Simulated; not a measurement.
Input file:

```yaml
crystal:
  lattice:
    - [4.9125806839, 0.0, 0.0]
    - [-2.456290342, 4.2544196703, 0.0]
    - [0.0, 0.0, 5.4045155556]
  atoms:
    - { symbol: Si, position: [0.0, 0.4707084027, 0.3333333333] }
    - { symbol: Si, position: [0.5292915973, 0.5292915973, 0.0] }
    - { symbol: Si, position: [0.4707084027, 0.0, 0.6666666667] }
    - { symbol: O, position: [0.1461254658, 0.7338344736, 0.5472781418] }
    - { symbol: O, position: [0.5877090078, 0.8538745342, 0.8806114751] }
    - { symbol: O, position: [0.2661655264, 0.4122909922, 0.2139448084] }
    - { symbol: O, position: [0.4122909922, 0.2661655264, 0.7860551916] }
    - { symbol: O, position: [0.8538745342, 0.5877090078, 0.1193885249] }
    - { symbol: O, position: [0.7338344736, 0.1461254658, 0.4527218582] }
basis:
  ecutwfc: 420
kpoints:
  mp_grid: { grid: [6, 6, 4] }
hamiltonian:
  xc: pbe
scf:
  occupations: { method: gaussian, width: 0.02 }
output:
  forces: true
  stress: true
  eigenvalues: true
relax:
  adjacent_minimum: "off"
  f_tol: 0.01
  max_steps: 30
  cell: { stress_tol: 0.1, fix: [volume] }
```

Launched with
```bash
dft run input.yaml --threads 2 --pin off --max-ram 5120MiB --backend cpu --events-out ev --progress --plain --runs-dir out
```

The calculation used DFT PBE, scalar-relativistic, plane waves, PAW.

Part of what the program printed, abridged (final results; tables in files aren't shown):

```
SCF 7 converged in 4 iterations: F = -5322.170430 eV  dr2 = 1.87e-10
SCF converged after 4 iterations
Free energy (F): -5322.170430 eV
Harris-Foulkes:  -5322.170430 eV  (|F-HF|=1.28e-10)
Internal energy: -5322.170430 eV  (E = F + TS)
E sigma→0 (E₀):  -5322.170430 eV
Fermi energy:    5.493967 eV
--- Per-component energies (eV) ---
  E_band       = -200.341330
  E_kinetic    = 1206.081911
  E_local      = -2900.305928  (includes V_loc(G=0)·N_el)
  E_nonlocal   = 360.033080
  E_hartree    = 1037.138669
  E_xc         = -612.663982
  E_vxc        = -711.139389  (∫ρ·V_xc dr)
  E_paw        = -2493.295910  (= ΣΔE_a)
  E_vpaw       = -229.304519  (= ΣTr[D̂ρ^β])
  E_aug_tail   = 0.015528  (compensation charges beyond the density's cutoff)
  E_ewald      = -1919.173797
  E_smearing   =  0.000000  (= −TS)
--- Forces (eV/Å), atoms counted from 1 ---
  atom   1  Si     0.00006143    -0.00010640     0.00000000
  atom   2  Si     0.00006143     0.00010640     0.00000000
  atom   3  Si    -0.00012286     0.00000000     0.00000000
  atom   4  O     -0.00010473     0.00000938    -0.00005052
  atom   5  O      0.00006049     0.00008601    -0.00005052
  atom   6  O      0.00004424    -0.00009539    -0.00005052
  atom   7  O     -0.00010473    -0.00000938     0.00005052
  atom   8  O      0.00004424     0.00009539     0.00005052
  atom   9  O      0.00006049    -0.00008601     0.00005052
--- Stress (GPa, compression-positive) ---
        2.379193       0.000000       0.000000
        0.000000       2.379193       0.000000
        0.000000       0.000000       2.402899
  P = ⅓ Tr σ = 2.3871 GPa (23.871 kbar)
--- Band table (eV; the first three rows and the last of 24) ---
  k-point 0: bands = ["-16.7367", "-15.2306", "-15.2306", "-14.5837", "-14.5837", "-14.5724", "-5.5074", "-5.5074", "-2.7578", "-2.7151", "-2.5211", "-2.5211", "-0.3126", "-0.3126", "-0.0436", "0.1899", "1.1869", "1.1869", "1.2242", "1.5434", "1.5434", "1.7452", "2.2943", "2.2943", "8.4198", "11.7757", "11.7757", "12.3740", "12.3740", "13.5602", "14.0825", "14.7834", "14.8504"]
  k-point 1: bands = ["-16.6153", "-15.7740", "-14.7944", "-14.5903", "-14.5765", "-14.5698", "-6.2731", "-4.4990", "-2.9833", "-2.7984", "-2.7723", "-2.1594", "-0.4013", "-0.0702", "0.0200", "0.3838", "0.9074", "1.0476", "1.1379", "1.1773", "1.4634", "1.9128", "2.3813", "2.4536", "9.0276", "11.6148", "11.7057", "11.8284", "12.8181", "13.2379", "13.7707", "14.4269", "14.5309"]
  k-point 2: bands = ["-16.2725", "-16.2725", "-14.6241", "-14.5855", "-14.5855", "-14.5625", "-6.5598", "-3.5634", "-3.5634", "-2.8882", "-2.8882", "-1.9617", "-0.1052", "-0.1052", "-0.0082", "0.6163", "0.6163", "0.8527", "0.8527", "1.1758", "1.3343", "2.2757", "2.2757", "2.4991", "10.3921", "10.3921", "11.6376", "12.1691", "12.1691", "13.2773", "14.0352", "14.0864", "14.0864"]
  k-point 23: bands = ["-16.1413", "-15.5268", "-15.5268", "-14.6888", "-14.6423", "-14.6423", "-4.9752", "-4.9752", "-3.8592", "-2.4220", "-2.4220", "-2.2849", "-0.6491", "-0.1797", "-0.1797", "0.6833", "0.6833", "0.7325", "1.5766", "1.6559", "1.6559", "1.8401", "2.0240", "2.0240", "11.2861", "12.1764", "12.1764", "12.5312", "12.5312", "12.7518", "13.5109", "13.5109", "14.1780"]
--- Relaxed structure (6 steps of the walk, 6 accepted, 1 SCFs on fresh bases) ---
  F+E_penalty+E_count = -5322.17042979 eV   max|allowed force component| = 1.229e-4 eV/Å   (the final SCF, on the basis selected at the relaxed cell)
  cell:  # Å, volume = 112.9553 Å³
    - [4.90797502, 0.0, 0.0]
    - [-2.45398751, 4.25043105, 0.0]
    - [0.0, 0.0, 5.41466354]
  atoms:
    - { symbol: Si, position: [0.0, 0.46563696, 0.33333333] }
    - { symbol: Si, position: [0.53436303, 0.53436303, 0.0] }
    - { symbol: Si, position: [0.46563696, 0.0, 0.66666666] }
    - { symbol: O, position: [0.13508822, 0.72522082, 0.55421717] }
    - { symbol: O, position: [0.59013260, 0.86491177, 0.88755051] }
    - { symbol: O, position: [0.27477917, 0.40986739, 0.22088384] }
    - { symbol: O, position: [0.40986739, 0.27477917, 0.77911615] }
    - { symbol: O, position: [0.86491177, 0.59013260, 0.11244948] }
    - { symbol: O, position: [0.72522082, 0.13508822, 0.44578282] }
```

The relaxation met its thresholds.

The run took 35 s on 2 threads of Arm Neoverse V2, on a shared host, peak memory 0.36 GiB.